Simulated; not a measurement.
AgI, DFT, PBE, all-electron LAPW, scalar-relativistic, run on 1 thread of Intel(R) Xeon(R) Platinum 8259CL CPU @ 2.50GHz (Skylake/Cascade Lake) on a shared host.

The cell is COD entry 1509386, as deposited and not checked against the literature; nothing was relaxed. The listed cell was then made from it by scaling, straining or moving an atom.

Command: `dft run input.yaml --threads 1 --pin off --max-ram 3072MiB --backend cpu --events-out ev --progress --plain --runs-dir out`

```yaml
crystal:
  lattice:
    - [0.0, 3.063835, 3.0335]
    - [3.063835, 0.0, 3.0335]
    - [3.063835, 3.063835, 0.0]
  atoms:
    - { symbol: Ag, position: [0.0, 0.0, 0.0] }
    - { symbol: I, position: [0.5, 0.5, 0.5] }
kpoints:
  mp_grid: { grid: [8, 8, 8] }
  band_path:
    path:
      - [0.0, 0.0, 0.0]
      - [0.0, 0.5, 0.5]
      - [0.25, 0.75, 0.5]
      - [0.0, 0.5, 0.0]
      - [0.0, 0.0, 0.0]
      - [0.5, 0.5, 0.0]
      - [0.3775125, 0.6224875, 0.0]
      - [-0.3775125, 0.3775125, 0.0]
      - [0.0, 0.0, 0.0]
    npoints: 5
scf:
  occupations: { method: fermi_dirac, width: 0.02 }
hamiltonian:
  xc: pbe
  pseudopotentials: { kind: all_electron, lapw: { basis_error: 0.00025 } }
output:
  forces: true
  stress: true
  eigenvalues: true
```

(1) How large is the problem that the program sets up?

(2) Estimate the wall time and the peak memory.

## Answers

(1) 59 irreducible k-points, 515 plane waves at Γ, 27 bands.

(2) 26 s of wall time for 7 SCF iterations, with a peak of 0.5 GiB. Times on shared machines scatter by tens of per cent.
